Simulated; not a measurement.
Zn2SeS: from a migration barrier to a jump rate

Level of theory: DFT PBE, scalar-relativistic, plane waves, PAW. Settings: plane waves to 420 eV, k-mesh 4×4×4 (Γ-centred), Gaussian smearing 0.05 eV. No spin polarisation.

In a supercell of 16 sites an atom of Zn jumps into a neighbouring Zn vacancy, a = 3.85 Å from site to site in the perfect crystal, with a cell charge of -2 (uniform background, no finite-size correction). The half-way point, relaxed in its symmetry, lies 1.546 eV above the relaxed vacancy. Take it as the barrier; the order of the saddle wasn't checked, and the cell is small.

Task: With an assumed attempt frequency of 10¹³ s⁻¹, how often does the jump happen, and how fast does the vacancy diffuse?

Result: Transition-state theory gives Γ = ν exp(−E/k_BT), and one such jump direction contributes Γa²/6 to the vacancy's diffusion coefficient averaged over directions:

| T (K) | E/k_BT | Γ (1/s) | Γa²/6 (cm²/s) |
| --- | --- | --- | --- |
| 300 | 59.8 | 1.1 × 10^-13 | 2.6 × 10^-29 |
| 600 | 29.9 | 1.0 × 10^0 | 2.5 × 10^-16 |
| 1000 | 17.9 | 1.6 × 10^5 | 4.0 × 10^-11 |
| 1500 | 12.0 | 6.4 × 10^7 | 1.6 × 10^-8 |

The rate reaches one jump a second at T = E/(k_B ln 10¹³) = 599 K. The number of equivalent jumps multiplies D if they link up through the crystal; a hop between two sites alone gives no long-range diffusion, which then waits on a higher barrier. In either case the atoms' own diffusion carries the vacancy concentration and a correlation factor besides. Rows above the melting point are formal, and so are rows where E/k_BT falls under about 3, since the theory needs rare jumps.

Task: How much does an error of 0.1 eV in the barrier matter?

Result: It multiplies the rate by exp(0.1 eV/k_BT): 48 at 300 K and 3.2 at 1000 K, more than the usual doubt about ν at low temperature.

Cost: 2 runs of about 25 core-minutes in all, on Arm Neoverse V1 (shared hosts).